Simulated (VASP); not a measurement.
Input of a VASP 6.6.1 run:

File INCAR:

```
PREC = Accurate ; ENCUT = 520
EDIFF = 1E-7 ; ISMEAR = -1
SIGMA = 0.05 ; LREAL = False
LASPH = True ; NELM = 100
ALGO = Normal ; ISIF = 2
LWAVE = False ; LCHARG = False
GGA = PE ; NBANDS = 10
```

The input KPOINTS:

```
regular mesh
0
Gamma
  3 3 6
```

File POSCAR:

```
K
1.0
   10.2879550000      0.0361590000     -0.0363070000
    0.0361590000      9.8271930000     -0.0701010000
   -0.0155770000     -0.0300770000      4.3461710000
K
1
Direct
    0.0034990000      0.0002900000      0.0018150000
```

Potentials or basis: VASP PAW PBE potentials, release 64 (K_sv).

Launch:

```console
$ cat potpaw_PBE.64/K_sv/POTCAR > POTCAR
$ mpirun -np 1 vasp_std > vasp.out
```

Task: Estimate the band gap on the k mesh.

Result: None (metal or under the smearing width).

Task: Predict the pressure.

Result: 0.0 GPa.

Timing: the PBE single point behind this took 3 min of wall time on one MPI rank of Intel Xeon Platinum 8175M (Skylake/Cascade Lake). The host was shared with other jobs, which can slow a run.
